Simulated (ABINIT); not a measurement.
The system is Ti2C.

```
Ti C
1.0
     1.54070    0.88952    4.81377
    -1.54070    0.88952    4.81377
     0.00000   -1.77905    4.81377
Ti C
2 1
Cartesian
  0.0000 0.0000 10.8960
  0.0000 0.0000 3.5453
  0.0000 0.0000 7.2207
```

The cell comes from a database or a generator and needn't be the stable form of this composition.

Base run:

* Program: ABINIT 10.8.3 (patched build)
* Functional: RPBE
* Potentials or basis: JTH PAW PBE v2.0
* Cutoff: 626 eV
* k mesh: 10 × 10 × 10
* Occupations: fermi-dirac, width 0.05 eV
* Spin: no spin polarisation

Its results: band gap on the k mesh none (metal or under the smearing width); pressure 4.6 GPa; largest force 0.168 eV/Å.

**Question.** The run is repeated on the same cell with these changes: functional from RPBE to WC. What comes out?

**Answer.** Band gap on the k mesh none (metal or under the smearing width); pressure -3.7 GPa; largest force 0.109 eV/Å.

WC binds more tightly than RPBE, so the same cell stands under less pressure.

Caveats: the PAW data sets were made with another functional, which shifts forces and pressure a little.

Wall times with 3 atoms in the input: WC single point, 4.3 min; RPBE single point, 4.4 min. They ran on one thread of Arm Neoverse V1. Launch command: `abinit run.abi > log 2>&1`. This isn't a like-for-like benchmark. The hosts were shared with other jobs.
